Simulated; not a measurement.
## TiS: a scan of SCF settings

The cell (4 atoms) is TiS as a measured crystal structure (space group P6_3/mmc). The computed pressure is over 10 GPa in size, so the cell is far from the computed equilibrium volume (the chosen U may not suit it). Source: COD entry 9008918; the sample's temperature and pressure aren't taken into account, and it need not be the stable phase.

```xyz
4
Lattice="3.3000 0.0000 0.0000 -1.6500 2.8579 0.0000 0.0000 0.0000 6.4400" Properties=species:S:1:pos:R:3 pbc="T T T"
Ti    0.0000    0.0000    0.0000
Ti    0.0000    0.0000    3.2200
S     0.0000    1.9053    1.6100
S     1.6500    0.9526    4.8300
```

Atoms are numbered from 1 in the order listed.

Method: DFT, PBE+U, PAW, plane waves, scalar-relativistic.

```yaml
Hubbard_term_Dudarev_form: U − J = 3 eV on Ti d, on Löwdin-orthonormalised all-electron atomic orbitals
Plane-wave_cutoff: 420 eV
k-point_mesh: 7×7×3 (Γ-centred)
Occupations: Fermi–Dirac smearing, 0.03 eV
Spin: collinear, starting moments Ti1 1.00, Ti2 -1.00 μB
```

Moments by site are taken inside atomic spheres; the rest lies between them.

The starting density is a sum of atomic densities. β is the mixing step of the charge; the magnetisation has a step of its own, which the program sets unless it is named.

A static U favours moments and orbital order; the result depends on U and need not be the measured state. Only one magnetic start was run, with no search, so the state need not be the lowest.

The run was started with:
```sh
dft run input.yaml --threads 2 --pin off --max-ram 5120MiB --backend cpu --events-out ev --progress --plain --runs-dir out
```

Machine: 2 threads of Arm Neoverse V1, on a shared host.

One run per row. The search for lower states is off throughout, and rows that name a mixer don't switch to direct minimisation unless they say so. “A, then B” is a new run with the settings A changed by B. Counts include iterations that the program adds to test a close or to solve more bands, and some failed runs stop two short of their limit.

| settings | iteration limit | outcome | wall time (s) | result against the default run |
| --- | --- | --- | --- | --- |
| default SCF settings | default | converged in 29 iterations | 7.2 | reference |
| k-point mesh 4x4x2 | 50 | converged in 47 iterations | 5.7 | free energy shifted by -0.8 meV/atom, pressure 16.0 GPa against 16.6 |
| direct minimisation | 150 | converged in 28 iterations | 15 | the same free energy |
| Gaussian smearing, width 2.0 eV | 50 | converged in 27 iterations | 8.7 | free energy shifted by -610 meV/atom, zero-width estimate shifted by +65.2 meV/atom, so these numbers say nothing of the material, pressure 11.4 GPa against 16.6, moments Ti1 0.00, Ti2 0.00 μB against Ti1 1.20, Ti2 -1.20 |
| 2 bands beyond the filled ones | 50 | converged in 29 iterations | 6.3 | the same free energy |
| cutoff 120 eV | 50 | converged in 39 iterations | 2.8 | free energy shifted by +27180 meV/atom, so these numbers say nothing of the material, pressure 7.5 GPa against 16.6, moments Ti1 1.00, Ti2 -1.00 μB against Ti1 1.20, Ti2 -1.20 |
| iteration limit 10 | 10 | not converged after 10 iterations | 2.8 | cut off early |
| Broyden, β 0.4, magnetisation mixing 0.4 | 50 | converged in 46 iterations | 11 | the same free energy |
| 1 band beyond the filled ones | 50 | converged in 33 iterations | 8 | the same free energy |
| tetrahedron occupations | 50 | converged in 37 iterations | 9.7 | free energy shifted by +0.3 meV/atom, zero-width estimate shifted by -0.1 meV/atom, pressure 17.2 GPa against 16.6 |

With the default settings (MSR1 mixing, preconditioner Kerker) the run converges, antiferromagnetic, site moments Ti1 1.20, Ti2 -1.20 μB, total 0.00 μB per cell, no gap on the k-mesh. At the default threshold and band count the same state takes 28 iterations at best (“direct minimisation”) and 46 at worst (“Broyden, β 0.4, magnetisation mixing 0.4”). 1 of 10 runs gave no result.
